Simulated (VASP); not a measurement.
An input for VASP 6.6.1 (BeS):

File run.py:

```python
from ase import Atoms
from ase.calculators.vasp import Vasp
from ase.filters import FrechetCellFilter
from ase.optimize import LBFGS

atoms = Atoms(
    ['S', 'Be'],
    cell=[[0.0, 2.425, 2.425], [2.425, 0.0, 2.425], [2.425, 2.425, 0.0]],
    scaled_positions=[[0.747244, 0.750892, 0.746321], [0.011242, 0.014674, -0.02614]],
    pbc=True,
)
calc = Vasp(
    directory='calc',
    xc='blyp',
    pp='PBE',
    setups='recommended',
    prec='Accurate',
    encut=600,
    ediff=1e-06,
    ismear=0,
    sigma=0.01,
    lreal=False,
    lasph=True,
    nelm=93,
    algo='Normal',
    isif=2,
    lwave=False,
    lcharg=False,
    lnoncollinear=True,
    magmom=[[0.5, 0.0, 0.0], [0.0, 0.0, 0.0]],
    lorbit=11,
    kpts=[7, 7, 7],
    gamma=True,
)
atoms.calc = calc
opt = LBFGS(FrechetCellFilter(atoms), trajectory='relax.traj')
converged = opt.run(fmax=0.01, steps=3)
print('converged:', converged)

print('energy (eV):', atoms.get_potential_energy())
print('free energy (eV):', atoms.get_potential_energy(force_consistent=True))
print('forces (eV/A):')
print(atoms.get_forces())
print('stress (eV/A^3, Voigt):', atoms.get_stress())
print('Fermi level (eV):', calc.get_fermi_level())
print('cell (A, degrees):', atoms.cell.cellpar())
print('volume (A^3):', atoms.get_volume())
print('scaled positions:')
print(atoms.get_scaled_positions())
```

Potentials or basis: VASP PAW PBE potentials, release 64 (S, Be).

Command:

```console
$ python run.py
```

Problem. What does the program do with it?

Solution. The run stopped without a result. It printed:

Output:

```text
Traceback (most recent call last):
  ...
ValueError: The truth value of an array with more than one element is ambiguous. Use a.any() or a.all()
```

Run time: the BLYP cell relaxation behind this (2 atoms in its input) lasted 3.6 s of wall time on one MPI rank of Intel Xeon Platinum 8488C (Sapphire Rapids). The host was shared with other jobs, which can slow a run.
